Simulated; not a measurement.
Runs of the program on CuO. It takes space group Cccm (No. 66, orthorhombic). Conventional cell: a = 3.982 Å, b = 4.307 Å, c = 5.156 Å, α = 90.00°, β = 90.00°, γ = 90.00°. Around Cu (site symmetry 2/m) lie 4 O at 1.95 Å. O (site symmetry 222) has 4 Cu at 1.95 Å as nearest neighbours. Measurements of this composition are mostly on another form, of space group No. 15.

```tsv
task	level	U	cell	k mesh	cutoff (eV)	hubbard projectors	double counting	points for each segment of the path	gap on the mesh (eV)	pressure (GPa)	relaxed volume (Å³/atom)
phonons	LDA	-	as given	8 × 8 × 5	420	-	-	-	none	-	-
relaxation of cell and atoms	PBEsol+U	Cu d U = 5 eV	relaxed	9 × 9 × 5	420	ortho-atomic (the default)	fll (the default)	-	none	0.0	10.84
relaxation of cell and atoms	r2SCAN	-	relaxed	9 × 9 × 5	500	-	-	-	none	0.0	10.73
relaxation of cell and atoms	r2SCAN+U	Cu d U = 5.3 eV	relaxed	9 × 9 × 5	500	ortho-atomic (the default)	fll (the default)	-	none	0.0	10.90
band structure	r2SCAN	-	as given	9 × 9 × 5	500	-	-	14	none	(b)	-
relaxation of cell and atoms	PBEsol+U	Cu d U = 8 eV	relaxed	9 × 9 × 5	420	ortho-atomic (the default)	fll (the default)	-	none	0.0	10.99
relaxation of cell and atoms	PBEsol+U	Cu d U = 3 eV	relaxed	9 × 9 × 5	420	ortho-atomic (the default)	fll (the default)	-	none	0.0	10.76
relaxation of cell and atoms	PBEsol+U	Cu d U = 6 eV	relaxed	9 × 9 × 5	420	ortho-atomic (the default)	fll (the default)	-	none	0.0	(a)
relaxation of cell and atoms	BLYP	-	relaxed	9 × 9 × 5	420	-	-	-	none	0.0	11.65
band structure	PBEsol+U	Cu d U = 5.3 eV	as given	9 × 9 × 5	420	ortho-atomic (the default)	fll (the default)	14	none	-3.2	-
band structure	PBEsol	-	as given	9 × 9 × 5	420	-	-	14	none	-6.0	-
relaxation of cell and atoms	PBEsol+U	Cu d U = 2 eV	relaxed	9 × 9 × 5	420	ortho-atomic (the default)	fll (the default)	-	none	0.0	10.73
```

Alike in all rows: potentials or basis built-in PAW; no spin polarisation; smearing fermi-dirac 0.05 eV.

Q: Fill in the values left out.

A: (a) 10.89; (b) -4.9.

Caveats: the run has no spin polarisation; the PAW data sets come from PBE, with cores solved anew for the run's functional, which leaves a small shift of forces and pressure; the plane-wave basis is chosen anew once the cell has moved, so the energies of steps on either side of that aren't comparable (some runs); U without spin polarisation on a metal has little footing (some runs); semilocal functionals often make such compounds metallic where correlation or magnetic order opens a gap, which also shifts bond lengths (some runs); the potentials were made for another functional, which shifts forces and pressure (some runs).

A k mesh can miss the band edges.

A gap of «none» marks a metal or a gap under the smearing width.

Not every run made on this cell is shown here.

Timing: 12 timed runs behind this took 5.4 s to 2.2 min of wall time each (median 1.8 min), on 2 threads of various Arm Neoverse and Intel Xeon processors. Among them: PBEsol band structure (4 atoms), 5.4 s; PBEsol+U band structure (4 atoms), 7.3 s; LDA phonon run, 52 s; r2SCAN+U cell relaxation (4 atoms), 59 s; r2SCAN cell relaxation (4 atoms), 2 min; PBEsol+U cell relaxation (5 runs, 4 atoms), 1.9 to 2.2 min each. Launch command: `dft run input.yaml --threads 2 --pin off --max-ram 5632MiB --backend cpu --events-out ev --progress --plain --runs-dir out`. Each time covers all that its run computed. The hosts were shared with other jobs. The program was a development build.
